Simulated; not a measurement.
Write the native input for the program that does the following.

```
Task                : relaxation of the atoms
Functional          : PBE
Dispersion          : D3(BJ)
Potentials or basis : PseudoDojo stringent (PBE files)
Cutoff              : 1252 eV
Density cutoff      : 5007 eV
k mesh              : 5 × 5 × 5
Occupations         : cold, width 0.05 eV
Spin                : no spin polarisation
```

The system is CSO.

```
S O C
1.0
     3.29399    1.90179    2.02352
    -3.29399    1.90179    2.02352
     0.00000   -3.80357    2.02352
S O C
1 1 1
Direct
  0.53899 0.53290 0.55394
  0.97091 0.98096 0.99266
  0.78288 0.82232 0.81325
```

The cell comes from a database or a generator and needn't be the stable form of this composition.

The cell isn't the ideal one: atoms moved at random, drawn with an rms of 0.15 Å.

These files were run (other wordings do the same):

input.yaml

```yaml
crystal:
  lattice:
    - [3.2939890256, 1.9017854506, 2.0235195782]
    - [-3.2939890256, 1.9017854506, 2.0235195782]
    - [0.0, -3.8035709013, 2.0235195782]
  atoms:
    - { symbol: S, position: [0.538992, 0.532897, 0.553942] }
    - { symbol: O, position: [0.970912, 0.980961, 0.992661] }
    - { symbol: C, position: [0.782883, 0.822324, 0.813248] }
hamiltonian:
  xc: pbe
  pseudopotentials: { kind: nc, accuracy: stringent }
  dispersion: d3bj
kpoints:
  mp_grid: { grid: [5, 5, 5] }
scf:
  occupations: { method: cold, width: 0.05 }
output:
  forces: true
  stress: true
relax:
  f_tol: 0.01
  max_steps: 40
```

Potentials or basis: PseudoDojo stringent (PBE files).

Command:

```sh
$ dft run input.yaml --threads 2 --pin off --max-ram 5120MiB --backend cpu --events-out ev --progress --plain --runs-dir out
```

It gave:

* Energy gained by relaxing: 218.5 meV/atom
* Ionic steps: 7
* Pressure after relaxing: -0.5 GPa
* Largest force after relaxing: 0.003 eV/Å
* Band gap on the k mesh: 4.95 eV

Caveat: odd divisions of the mesh miss points on the zone boundary, where band edges often lie, so the gap on the mesh can be too wide; the thresholds are loose for stress.

It took 62 s on 2 threads of AMD EPYC 7R43 64-Core Processor (Zen 3) (shared host), peak memory 0.62 GiB.
